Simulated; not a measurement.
A plane-wave DFT run (scalar-relativistic PAW potentials unless the input names others): input and command.

```yaml
crystal:
  lattice:
    - [3.7565103794, -1.0e-10, -1.75344e-05]
    - [-1.8782551897, 3.2532334182, 0.0]
    - [1.8782402232, 1.0844024984, 3.1963880807]
  atoms:
    - { symbol: Ca, position: [0.0, 0.0, 0.0] }
    - { symbol: F, position: [0.5033587155, 0.7516793577, 0.7449607566] }
    - { symbol: F, position: [0.4966412845, 0.2483206423, 0.2550392434] }
basis:
  ecutwfc: 420
kpoints:
  mp_grid: { grid: [9, 9, 11] }
hamiltonian:
  xc: scan0x
scf:
  occupations: { method: gaussian, width: 0.1 }
  max_iter: 80
output:
  forces: true
  eigenvalues: true
  stress: true
```

```bash
dft run input.yaml --threads 2 --pin off --max-ram 5120MiB --backend cpu --events-out ev --progress --plain --runs-dir out
```

Q: What will the program do with this input?

A: The program refuses it, because of an unknown functional (hamiltonian.xc: "pbesol" → "scan0x"). With the sound run's settings it is accepted.

Abridged log:
```
Error: YAML parse error: error: line 15 column 7: hamiltonian.xc: unknown variant `scan0x`, expected one of `lda`, `lda-pw`, `pw92`, `pbe`, `pbesol`, `rpbe`, `revpbe`, `blyp`, `pbe0`, `revpbe0`, `b3lyp`, `b3lyp5`, `hse06`, `wpbeh`, `hiss`, `lc_wpbe`, `cam_b3lyp`, `hf`, `r2scan`, `r2scanh`, `r2scan0`, `r2scan50`
  --> <input>:15:7
   |
13 |   mp_grid: { grid: [9, 9, 11] }
14 | hamiltonian:
15 |   xc: scan0x
   |       ^ hamiltonian.xc: unknown variant `scan0x`, expected one of `lda`, `lda-pw`, `pw92`, `pbe`, `pbesol`, `rpbe`, `revpbe`, `blyp`, `pbe0`, `revpbe0`, `b3lyp`, `b3lyp5`, `hse06`, `wpbeh`, `hiss`, `lc_wpbe`, `cam_b3lyp`, `hf`, `r2scan`, `r2scanh`, `r2scan0`, `r2scan50`
16 | scf:
17 |   occupations: { method: gaussian, width: 0.1 }
   |
```